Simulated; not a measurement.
The system is CaF2 (Fluorite).

```xyz
3
Lattice="0.0000 2.7310 2.7310 2.7310 0.0000 2.7310 2.7310 2.7310 0.0000" Properties=species:S:1:pos:R:3 pbc="T T T"
Ca    0.0000    0.0000    0.0000
F     4.0965    4.0965    4.0965
F     1.3655    1.3655    1.3655
```

```yaml
Program: an electronic-structure code
Task: relaxation of cell and atoms
Functional: RPBE
Dispersion: D4
Potentials_or_basis: built-in PAW
Cutoff: "420 eV (not typed: the program's choice for these potentials)"
k_mesh: 8 × 8 × 8
Occupations: fermi-dirac, width 0.05 eV
Spin: no spin polarisation
```

At the start: volume 13.58 Å³/atom.

Task: Where does the relaxation end?

Result: It ends after 6 steps and the volume is 14.23 Å³/atom (+4.8 %); space group Fm-3m (No. 225, to 0.05 Å).

The path:
| step | energy change (eV) | largest force (eV/Å) | volume (Å³) |
| --- | --- | --- | --- |
| 1 | 0.0000 | 0.0000 | 40.74 |
| 2 | -0.0155 | 0.0000 | 42.28 |
| 3 | -0.0151 | 0.0000 | 42.51 |
| 4 | -0.0224 | 0.0000 | 42.51 |
| 5 | -0.0221 | 0.0000 | 42.70 |
| 6 | -0.0226 | 0.0000 | 42.70 |

Final structure:
```xyz
3
Lattice="0.0000 2.7742 2.7742 2.7742 0.0000 2.7742 2.7742 2.7742 0.0000" Properties=species:S:1:pos:R:3 pbc="T T T"
Ca    0.0000    0.0000    0.0000
F     4.1614    4.1614    4.1614
F     1.3871    1.3871    1.3871
```

Caveat: the plane-wave basis is chosen anew once the cell has moved, so the energies of steps on either side of that aren't comparable; the pressure holds a Pulay correction of +0.5 GPa for the finite cutoff; the PAW data sets come from PBE, with cores solved anew for the run's functional, which leaves a small shift of forces and pressure.

Time and hardware: the RPBE+D4 cell relaxation behind this (3 atoms in its input) took 3.8 s (wall time) on 2 threads of Intel Xeon 6975P-C (Granite Rapids), with a peak memory of 0.37 GiB. The command was `dft run input.yaml --threads 2 --pin off --max-ram 5632MiB --backend cpu --events-out ev --progress --plain --runs-dir out`. The host was shared, and the program was a development build.
